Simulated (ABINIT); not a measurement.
The system is HfBe2.

```
Hf Be
1.0
     3.77950    0.00000    0.00000
    -1.88975    3.27314    0.00000
     0.00000    0.00000    3.16996
Hf Be
1 2
Cartesian
  0.0000 0.0000 0.0000
  1.8898 1.0910 1.5850
  0.0000 2.1821 1.5850
```

The cell comes from a database or a generator and needn't be the stable form of this composition.

- Program: ABINIT 10.8.3 (patched build)
- Task: relaxation of cell and atoms
- Functional: LDA
- Potentials or basis: JTH PAW LDA v2.0
- Cutoff: 517 eV
- k mesh: 6 × 6 × 6
- Occupations: fermi-dirac, width 0.05 eV
- Spin: no spin polarisation

At the start: pressure -6.1 GPa; volume 13.07 Å³/atom.

Where does the relaxation end?

Over 8 steps the energy falls by 12.7 meV/atom and the volume is 12.47 Å³/atom (-4.6 %); space group P6/mmm (No. 191, to 0.05 Å).

Step by step:
```
step  energy change (eV)  largest force (eV/Å)  pressure (GPa)  volume (Å³)
   1              0.0000                0.0000           -6.11        39.22
   2             -0.0233                0.0000           -3.82        38.49
   3             -0.0376                0.0000            0.26        37.33
   4             -0.0377                0.0000            0.07        37.38
   5             -0.0379                0.0000           -0.12        37.44
   6             -0.0380                0.0000           -0.09        37.43
   7             -0.0380                0.0000           -0.02        37.41
   8             -0.0380                0.0000            0.00        37.41
```

Final structure:
```
Hf Be
1.0
     3.73557    0.00000    0.00000
    -1.86779    3.23510    0.00000
     0.00000    0.00000    3.09524
Hf Be
1 2
Direct
  0.00000 0.00000 0.00000
  0.66667 0.33333 0.50000
  0.33333 0.66667 0.50000
```

The LDA cell relaxation behind this (3 atoms in its input) took 47 s (wall time) on one thread of Intel Xeon 6975P-C (Granite Rapids). The command was `abinit run.abi > log 2>&1`. The host was shared with other jobs, which can slow a run.
